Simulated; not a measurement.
What moves the pressure of TaRu?

```yaml
crystal:
  lattice:
    - [3.05300, 0.00000, 0.00000]
    - [0.00000, 3.05300, 0.00000]
    - [0.00000, 0.00000, 3.38900]
  atoms:
    - { symbol: Ta, position: [0.50000, 0.50000, 0.50000] }
    - { symbol: Ru, position: [0.00000, 0.00000, 0.00000] }
```

Atoms are numbered in the order listed.

The cell is COD entry 1523017, as deposited and not checked against the literature; nothing was relaxed.

Spin polarisation is left out, and whether a magnetic state lies lower isn't shown here.

Level of theory: DFT, PBE, all-electron LAPW, scalar-relativistic.

Numerical set-up: a Γ-centred 11×11×10 k mesh, Fermi–Dirac smearing of 0.05 eV, basis error target 0.5 meV/atom, no spin polarisation.

Spin–orbit coupling is off unless a change turns it on.

In this reference run the pressure is 3.4 GPa (positive in compression). Each change below is made alone, on the same k mesh, with fractional coordinates held unless an atom is moved; x, y and z are the Cartesian axes.

(1) Order the changes by the shift of the pressure, most negative first.
A. atom 2 (Ru) moved by (0.0693, 0.0693, 0.0693) Å
B. volume scaled by 1.02
C. z strained by +1 % at fixed volume
D. volume scaled by 0.98

## Answers

(1) B (-5.0 GPa), C (+0.1 GPa), A (+1.1 GPa), D (+5.6 GPa).

Timing: 5 timed runs behind this (inputs of 2 atoms) took 68 s to 4.5 min of wall time each (median 83 s), on one thread of Arm Neoverse V1 (where recorded). Some hosts were shared, and the program was a development build.
